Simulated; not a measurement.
# ScIr: enthalpy against pressure

ScIr, Pm-3m, a = 3.212 Å. The structure is a COD entry; whether it is the stable form wasn't checked. The program: r2SCAN, PAW, 500 eV, Γ-centred 14×14×14 mesh on 2 atoms, Gaussian smearing 0.10 eV; no spin polarisation. Cell and atoms are relaxed at each pressure, and no other structure is tried, so the rows at high pressure may lie past a change of phase. y is the enthalpy over the state at zero pressure; there V0 = 16.569 Å³/atom. The pressures are the targets, met within 0.07 GPa.

```
P (GPa) y (eV/atom)
   -3.0      -0.3129
    0.0       0.0000
    3.0       0.3077
    8.0            ?
   15.0       1.4945
   30.0       2.8982
   60.0       5.5096
```

Q: Fit y = c1 P + c2 P² + c3 P³ to the other rows, say what c1 and c2 mean, and predict the missing value.

A: Least squares on the rows shown. y = 0.10323 P − 0.00025190 P² + 1.0320×10⁻⁶ P³. Since dH/dP = V, c1 is V0: 0.10323 eV/GPa × 160.2 = 16.537 Å³ against 16.569; c2 = −V0/(2B0) gives B0 = 205 GPa, where a Birch–Murnaghan fit to the volumes of the same runs (not shown) gives 181 GPa: a cubic over this range folds the higher terms into c2. At P = 8.0 the fit asked for gives 0.8102 eV/atom. The run gave 0.8102 eV/atom, the same to the digits shown.

Spin–orbit coupling is left out, which can shift energies with elements as heavy as these.

Cost: 7 of the runs behind this (inputs of 2 atoms) needed 13 to 22 s of wall time each (median 13 s), on one thread of Intel Xeon 6975P-C (Granite Rapids), where recorded. For example: r2SCAN cell relaxation, 22 s. Launch command of the longest: `dft run input.yaml --threads 1 --pin off --max-ram 2560MiB --backend cpu --events-out ev --progress --plain --runs-dir out`. Some hosts were shared, and the program was a development build.
